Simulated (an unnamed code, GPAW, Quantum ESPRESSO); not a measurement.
**One calculation of NbAl3, 3 ways**

```
Nb Al
1.0
    -1.91698    1.91698    4.29245
     1.91698   -1.91698    4.29245
     1.91698    1.91698   -4.29245
Nb Al
1 3
Direct
  0.01252 0.99349 0.00162
  0.26676 0.77860 0.54049
  0.74767 0.25350 0.50668
  0.52260 0.50509 0.01989
```

The cell comes from a database or a generator and needn't be the stable form of this composition.

Atoms were shifted at random by some hundredths of an Å from the given cell, which wasn't relaxed again for these runs.

Alike in all runs: task single point; functional PBEsol; k mesh 10 × 10 × 10; occupations fermi-dirac, width 0.05 eV; no spin polarisation; no spin-orbit coupling. Pressure is positive in compression and, in plane waves, holds the error of the finite cutoff.

```csv
program and potentials,plane-wave cutoff (eV),notes,band gap (eV),pressure (GPa),largest force (eV/Å)
"Quantum ESPRESSO, GBRV 1.5 PBEsol",612,-,no gap,-0.80,0.791
"unnamed code, all-electron LAPW, scalar-relativistic",-,-,no gap,-0.55,0.794
"GPAW, PAW data sets generated for this functional",600,-,no gap,-0.39,0.801
```

Force on atom 2 (Al), eV/Å:

| program and potentials | x | y | z |
| --- | --- | --- | --- |
| Quantum ESPRESSO, GBRV 1.5 PBEsol | -0.744 | -0.269 | 0.026 |
| unnamed code, all-electron LAPW, scalar-relativistic | -0.747 | -0.270 | 0.026 |
| GPAW, PAW data sets generated for this functional | -0.752 | -0.272 | 0.027 |

None finds a gap. The pressure spans -0.80 (Quantum ESPRESSO, GBRV 1.5 PBEsol) to -0.39 GPa (GPAW, PAW data sets generated for this functional), with all-electron results at -0.55.

The functional is the same throughout but for its coding, so the spread measures potentials, basis and numerics; runs on potential files found faulty are left out.

Wall times with 4 atoms in the input: PBEsol single point in the unnamed code, 4 min on 2 threads of Intel Xeon Platinum 8259CL (Skylake/Cascade Lake). The hosts were shared, so the times are rough. The unnamed code was a development build. Quantum ESPRESSO was version 7.5.
